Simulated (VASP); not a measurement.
Here is a VASP 6.6.1 calculation.

File INCAR:

```
SYSTEM = MgTe
ALGO = Normal
EDIFF = 1E-6
ENCUT = 520
GGA = PE
ISIF = 2
ISMEAR = 0
LASPH = .True.
LCHARG = .True.
LELF = .True.
LREAL = .False.
LVHAR = .True.
LWAVE = .False.
NBANDS = 16
NELM = 100
PREC = Accurate
SIGMA = 0.02
```

File KPOINTS:

```
k-points
0
Gamma
  6 6 4
  0 0 0
```

The input POSCAR:

```
MgTe
1.0
    3.2546554834      3.2546554834      0.0000000000
   -3.2546554834      3.2546554834      0.0000000000
    0.0000000000      0.0000000000      6.6394971862
Mg Te
2 2
Direct
    0.0000000000      0.0000000000      0.0000000000
    0.5000000000      0.5000000000      0.5000000000
    0.5000000000      0.0000000000      0.2500000000
    0.0000000000      0.5000000000      0.7500000000
```

Potentials or basis: VASP PAW PBE potentials, release 64 (Mg, Te).

The run is started by

```bash
$ cat potpaw_PBE.64/Mg/POTCAR potpaw_PBE.64/Te/POTCAR > POTCAR
$ mpirun -np 1 vasp_std > vasp.out
```

(1) What does it give for the band gap on the k mesh?

(2) What does it give for the pressure?

## Answers

(1) 2.21 eV.

(2) -0.7 GPa.

Caveat: spin-orbit coupling is left out, which moves the levels of the heavy elements.

Time and hardware: the PBE single point behind this (4 atoms in its input) took 32 s of wall time on one MPI rank of Intel Xeon Platinum 8488C (Sapphire Rapids). The host was shared, so the time is rough.
